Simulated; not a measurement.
A plane-wave DFT run (scalar-relativistic PAW potentials unless the input names others): input and command.

```yaml
crystal:
  lattice:
    - [3.2801059084, 0.0, 0.0]
    - [0.0, 3.2801059084, 0.0]
    - [0.0, 0.0, 11.5651000377]
  atoms:
    - { symbol: Nb, position: [0.5, 0.5, -0.0004491331], spin: 2.0 }
    - { symbol: Nb, position: [0.0, 0.5, 0.7495508669] }
    - { symbol: Nb, position: [0.0, 0.0, 0.4995508669] }
    - { symbol: Nb, position: [0.5, 0.0, 0.2495508669] }
    - { symbol: P, position: [0.0, 0.0, 0.0830777081] }
    - { symbol: P, position: [0.5, 0.0, 0.8330777081] }
    - { symbol: P, position: [0.5, 0.5, 0.5830777081] }
    - { symbol: P, position: [0.0, 0.5, 0.3330777081] }
basis:
  ecutwfc: 420
kpoints:
  mp_grid: { grid: [10, 10, 4] }
hamiltonian:
  xc: pbe
scf:
  occupations: { method: gaussian, width: 0.1 }
  max_iter: 75
output:
  forces: true
  eigenvalues: true
  stress: true
relax:
  adjacent_minimum: "off"
  f_tol: 0.008
  max_steps: 40
  cell: { stress_tol: 0.015, fix: [a, b, gamma] }
```

```bash
dft run input.yaml --threads 1 --pin off --max-ram 2560MiB --backend cpu --events-out ev --progress --plain --runs-dir out
```

Question: Will this input run?

Answer: The program refuses it, because of a moment without spin polarisation (crystal.atoms[0].spin: not typed → 2.0). Without that key it is accepted.

Abridged log:
```
Error: inconsistent input (magnetization.spin_polarized): false but per-atom `spin:`, `per_species`, `initial_magnetization`, `magnetic_field`, or `spin_locking` is set
```